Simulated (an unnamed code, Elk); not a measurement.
Spin–orbit splittings in ScAl

```
Sc Al
1.0
     3.37035    0.00000    0.00000
     0.00000    3.37035    0.00000
     0.00000    0.00000    3.37035
Sc Al
1 1
Direct
  0.50000 0.50000 0.50000
  0.00000 0.00000 0.00000
```

Atoms are numbered in the order listed.

Conventional cell: a = 3.370 Å, b = 3.370 Å, c = 3.370 Å, α = 90.00°, β = 90.00°, γ = 90.00°. Sc (atom 1) is surrounded by 8 Al at 2.92 Å. Around Al (atom 2) lie 8 Sc at 2.92 Å.

Structure from Materials Project entry mp-331 (possibly hypothetical), not relaxed further.

Levels of theory: DFT, PBE, all-electron APW+lo, Dirac cores, scalar-relativistic bands (Elk 11.2.3 with local patches); DFT, PBE, all-electron APW+lo, Dirac cores, scalar-relativistic bands with second-variational spin-orbit coupling (Elk 11.2.3 with local patches).

Sampling and basis: a Γ-centred 10×10×10 k mesh, Fermi–Dirac smearing of 0.0544 eV, R·Kmax = 8 on the mean sphere radius, lmax = 10, no spin polarisation; Elk's stock basis has no local orbital for empty d or f shells, so empty levels can lie too high; the unnamed code's LAPW agrees with Elk's plain run of this crystal in finding no gap (where the two part, Elk's levels and gaps are left out).

Levels between -6 and 4 eV, each run counted from its own valence-band top where it has a gap, else its Fermi level. Scalar levels are listed once for both spins; with the coupling every spinor state is counted. Levels near the edges of the range can cross them.

At Γ (0.000, 0.000, 0.000) the scalar-relativistic levels are -0.69 (×2), 2.69 (×3), 3.69 (×3). What are they with spin–orbit coupling?

-0.69 (×4), 2.68 (×4), 2.71 (×2), 3.65 (×2), 3.71 (×4).

At R (0.500, 0.500, 0.500) the scalar-relativistic levels are -2.58 (×3), -0.51, 2.91 (×3), 3.72 (×2). What are they with spin–orbit coupling?

-2.58 (×2), -2.57 (×4), -0.51 (×2), 2.86 (×2), 2.94 (×4), 3.72 (×4).

At X (0.000, 0.500, 0.000) the scalar-relativistic levels are -5.73, -4.58, 0.25, 0.76 (×2), 2.92, 3.77. What are they with spin–orbit coupling?

-5.73 (×2), -4.58 (×2), 0.25 (×2), 0.75 (×2), 0.77 (×2), 2.92 (×2), 3.77 (×2).

Wall-clock times with 2 atoms in the input: unnamed code, 7.7 s on one thread (processor not recorded). Each time covers all that its run computed. Some hosts were shared, so the times are rough. The unnamed code was a development build.
